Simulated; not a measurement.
Bulk crystal (LiNbO3) after relaxation:

```xyz
10
Lattice="2.5976 1.4997 4.7275 -2.5976 1.4997 4.7275 0.0000 -2.9994 4.7275" Properties=species:S:1:pos:R:3 pbc="T T T"
Li    0.0000    0.0000    5.0594
Li    0.0000    0.0000    9.1230
Nb    0.0000    0.0000    2.0490
Nb    0.0000    0.0000   12.1334
O    -1.0282    1.6296    8.1957
O    -0.8972   -1.7052    8.1957
O     1.9253    0.0756    8.1957
O     1.0282   -1.6296    5.9867
O     0.8972    1.7052    5.9867
O    -1.9253   -0.0756    5.9867
```

Miller indices refer to the conventional cell of R-3 (No. 148), a = 5.195 Å, b = 5.195 Å, c = 14.182 Å, α = 90.00°, β = 90.00°, γ = 120.00°. The bulk's gap is 3.96 eV.

The (101) slab of 30 planes, 12.5 Å thick with 15 Å of vacuum as cut; outer planes Li (top) and O (bottom).

Computed with DFT PBEsol, scalar-relativistic, plane waves, PAW. Settings: cutoff 420 eV, Γ-centred mesh 6×6×1 on the computed 30-atom cell, Gaussian smearing of 0.05 eV; no spin polarisation. The cell repeats along c with a dipole correction in the vacuum.

This cut of an insulator is polar or leaves open shells, so the slab is metallic here; real surfaces compensate by reconstruction or adsorbates.

Results for the unrelaxed slab:

```yaml
Surface_energy_mean_of_both_faces: 3.74 J/m²
Gap_of_the_slab_on_the_mesh: none (metal or semimetal)
Work_function: 3.40 eV (top), 8.56 eV (bottom)
Dipole_of_the_slab_along_+c_per_cell: 0.73 e·Å
```

Spin polarisation was left out, and a magnetic state may lie lower.

The reference crystal is a form of LiNbO3, which isn't its usual structure.

Wall times, where recorded: PBEsol cell relaxation (10 atoms), 17 s; PBEsol single point (2 runs, 10 to 30 atoms), 15 s to 2.6 min each. They ran on 4 threads of Arm Neoverse V1 or Intel Xeon Platinum 8375C (Ice Lake). Launch command: `dft run input.yaml --threads 4 --pin off --max-ram 10240MiB --backend cpu --events-out ev --progress --plain --runs-dir out`. This isn't a like-for-like benchmark. The hosts were shared, and the program was a development build.
